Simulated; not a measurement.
**Ge$_{16}$Se$_{16}$O: course of a relaxation**

These are results of DFT PBE, scalar-relativistic, plane waves, PAW, not measurements. (420 eV cutoff, 2×2×2 k-mesh, shifted by half a step, Gaussian smearing of 0.01 eV, no spin polarisation)

What was changed: O interstitial, charge +0, atoms relaxed at the host's cell.

In a supercell of 33 atoms the defect feels its periodic images.

Spin polarisation was left out.

Command:

```bash
dft run input.yaml --threads 4 --pin off --max-ram 10240MiB --backend cpu --events-out ev --progress --plain --runs-dir out
```

Input:

```yaml
crystal:
  lattice:
    - [0.0, 7.7594287192, 4.534250658]
    - [0.0, -7.7594287192, 4.534250658]
    - [11.1941400952, 0.0, 0.0]
  atoms:
    - { symbol: Ge, position: [0.372842553, 0.747842553, 0.1266618712] }
    - { symbol: Ge, position: [0.122842553, 0.997842553, 0.1266618712] }
    - { symbol: Ge, position: [0.622842553, 0.497842553, 0.1266618712] }
    - { symbol: Ge, position: [0.872842553, 0.247842553, 0.1266618712] }
    - { symbol: Ge, position: [0.877157447, 0.002157447, 0.8733381288] }
    - { symbol: Ge, position: [0.627157447, 0.252157447, 0.8733381288] }
    - { symbol: Ge, position: [0.127157447, 0.752157447, 0.8733381288] }
    - { symbol: Ge, position: [0.377157447, 0.502157447, 0.8733381288] }
    - { symbol: Ge, position: [0.747842553, 0.872842553, 0.3733381288] }
    - { symbol: Ge, position: [0.497842553, 0.122842553, 0.3733381288] }
    - { symbol: Ge, position: [0.997842553, 0.622842553, 0.3733381288] }
    - { symbol: Ge, position: [0.247842553, 0.372842553, 0.3733381288] }
    - { symbol: Ge, position: [0.502157447, 0.877157447, 0.6266618712] }
    - { symbol: Ge, position: [0.252157447, 0.127157447, 0.6266618712] }
    - { symbol: Ge, position: [0.752157447, 0.627157447, 0.6266618712] }
    - { symbol: Ge, position: [0.002157447, 0.377157447, 0.6266618712] }
    - { symbol: Se, position: [0.5621684017, 0.9371684017, 0.8525597356] }
    - { symbol: Se, position: [0.3121684017, 0.1871684017, 0.8525597356] }
    - { symbol: Se, position: [0.8121684017, 0.6871684017, 0.8525597356] }
    - { symbol: Se, position: [0.0621684017, 0.4371684017, 0.8525597356] }
    - { symbol: Se, position: [0.6878315983, 0.8128315983, 0.1474402644] }
    - { symbol: Se, position: [0.4378315983, 0.0628315983, 0.1474402644] }
    - { symbol: Se, position: [0.9378315983, 0.5628315983, 0.1474402644] }
    - { symbol: Se, position: [0.1878315983, 0.3128315983, 0.1474402644] }
    - { symbol: Se, position: [0.9371684017, 0.0621684017, 0.6474402644] }
    - { symbol: Se, position: [0.6871684017, 0.3121684017, 0.6474402644] }
    - { symbol: Se, position: [0.1871684017, 0.8121684017, 0.6474402644] }
    - { symbol: Se, position: [0.4371684017, 0.5621684017, 0.6474402644] }
    - { symbol: Se, position: [0.3128315983, 0.6878315983, 0.3525597356] }
    - { symbol: Se, position: [0.0628315983, 0.9378315983, 0.3525597356] }
    - { symbol: Se, position: [0.5628315983, 0.4378315983, 0.3525597356] }
    - { symbol: Se, position: [0.8128315983, 0.1878315983, 0.3525597356] }
    - { symbol: O, position: [0.3875, 0.2625, 0.0625] }
  host:
    lattice:
      - [11.1941400952, 0.0, 0.0]
      - [0.0, 3.8797143596, 0.0]
      - [0.0, 0.0, 4.534250658]
    atoms:
      - { symbol: Ge, position: [0.1266618712, 0.25, 0.120685106] }
      - { symbol: Ge, position: [0.8733381288, 0.75, 0.879314894] }
      - { symbol: Ge, position: [0.3733381288, 0.75, 0.620685106] }
      - { symbol: Ge, position: [0.6266618712, 0.25, 0.379314894] }
      - { symbol: Se, position: [0.8525597356, 0.25, 0.4993368033] }
      - { symbol: Se, position: [0.1474402644, 0.75, 0.5006631967] }
      - { symbol: Se, position: [0.6474402644, 0.75, -0.0006631967] }
      - { symbol: Se, position: [0.3525597356, 0.25, 1.0006631967] }
basis:
  ecutwfc: 420
  xc_grid: 2
kpoints:
  mp_grid: { grid: [2, 2, 2], shift: [0.5, 0.5, 0.5] }
hamiltonian:
  xc: pbe
scf:
  occupations: { method: gaussian, width: 0.01 }
output:
  forces: true
  stress: false
  eigenvalues: true
  charged_corrections: { defect_position: [0.3875, 0.2625, 0.0625] }
  write_density: true
  write_potential: true
  elf: true
  volumetric_format: npy
relax:
  adjacent_minimum: "off"
  f_tol: 0.025
  max_steps: 45
```

F is the free energy.

Steps:

```csv
step,F − F(1) (eV),largest force component (eV/Å)
1,0.0000,1.100
2,-0.4336,1.634
3,-0.9947,3.390
4,-1.6287,2.803
5,-2.1142,2.190
6,-2.6288,0.908
7,-2.9153,0.598
8,-3.0684,0.430
9,-3.1731,0.260
10,-3.1823,0.415
11,-3.2179,0.201
12,-3.2126,0.142
13,-3.2291,0.115
14,-3.2303,0.019
15,-3.2303,0.019
```

Relaxed structure:

```
CELL_PARAMETERS angstrom
0.00000 7.75943 4.53425
0.00000 -7.75943 4.53425
11.19414 0.00000 0.00000
ATOMIC_POSITIONS crystal
Ge 0.36463 0.73660 0.12372
Ge 0.11370 0.98870 0.12384
Ge 0.65443 0.52943 0.15101
Ge 0.86160 0.23963 0.12372
Ge 0.87014 0.99883 0.86641
Ge 0.61493 0.25304 0.88497
Ge 0.12383 0.74514 0.86641
Ge 0.37804 0.48993 0.88497
Ge 0.75385 0.87913 0.38935
Ge 0.48724 0.10504 0.37262
Ge 0.00413 0.62885 0.38935
Ge 0.23004 0.36224 0.37262
Ge 0.50132 0.86742 0.62838
Ge 0.25042 0.12542 0.62538
Ge 0.74440 0.61940 0.62007
Ge 0.99242 0.37632 0.62838
Se 0.55466 0.92621 0.85313
Se 0.29725 0.17225 0.85031
Se 0.81508 0.69008 0.84309
Se 0.05121 0.42966 0.85313
Se 0.68927 0.81733 0.15268
Se 0.42753 0.04549 0.14558
Se 0.94233 0.56427 0.15268
Se 0.17049 0.30253 0.14558
Se 0.93244 0.06190 0.64022
Se 0.67786 0.30778 0.64612
Se 0.18690 0.80744 0.64022
Se 0.43278 0.55286 0.64612
Se 0.31090 0.68113 0.35196
Se 0.06570 0.94070 0.35452
Se 0.54684 0.42184 0.35191
Se 0.80613 0.18590 0.35196
O 0.53499 0.40999 0.03210
```

The run converged. It took 13 min on 4 threads of Arm Neoverse V1, with other jobs on the host, peak memory 3.3 GiB.